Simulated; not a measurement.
The system is CsI.

```
CELL_PARAMETERS angstrom
4.56670 0.00000 0.00000
0.00000 4.56670 0.00000
0.00000 0.00000 4.56670
ATOMIC_POSITIONS crystal
Cs 0.00000 0.00000 0.00000
I 0.50000 0.50000 0.50000
```

Base run:

```yaml
Program: an electronic-structure code
Functional: LDA
Potentials_or_basis: all-electron LAPW, scalar-relativistic
Cutoff: 91 eV (chosen from the basis error)
Basis_error_allowed: 0.001 eV/atom
k_mesh: 6 × 6 × 6
Occupations: gaussian, width 0.05 eV
Spin: no spin polarisation
```

Its results: band gap on the k mesh 3.53 eV, indirect (least direct gap 3.62 eV); pressure -1.4 GPa.

Task: The run is repeated on the same cell with these changes: functional from LDA to RPBE. What comes out?

Result: Band gap on the k mesh 4.17 eV, indirect (least direct gap 4.26 eV); pressure 2.0 GPa.

RPBE binds less tightly than LDA, so the same cell stands under more pressure.

Caveats: spin-orbit coupling is left out, which moves the levels of the heavy elements.

A k mesh can miss the band edges.

Wall-clock times with 2 atoms in the input: LDA single point, 1.7 s on one thread of AMD EPYC 9R45 (Zen 5); RPBE single point, 5.1 s on one thread of Arm Neoverse V1. This isn't a like-for-like benchmark. The hosts were shared with other jobs. The program was a development build.
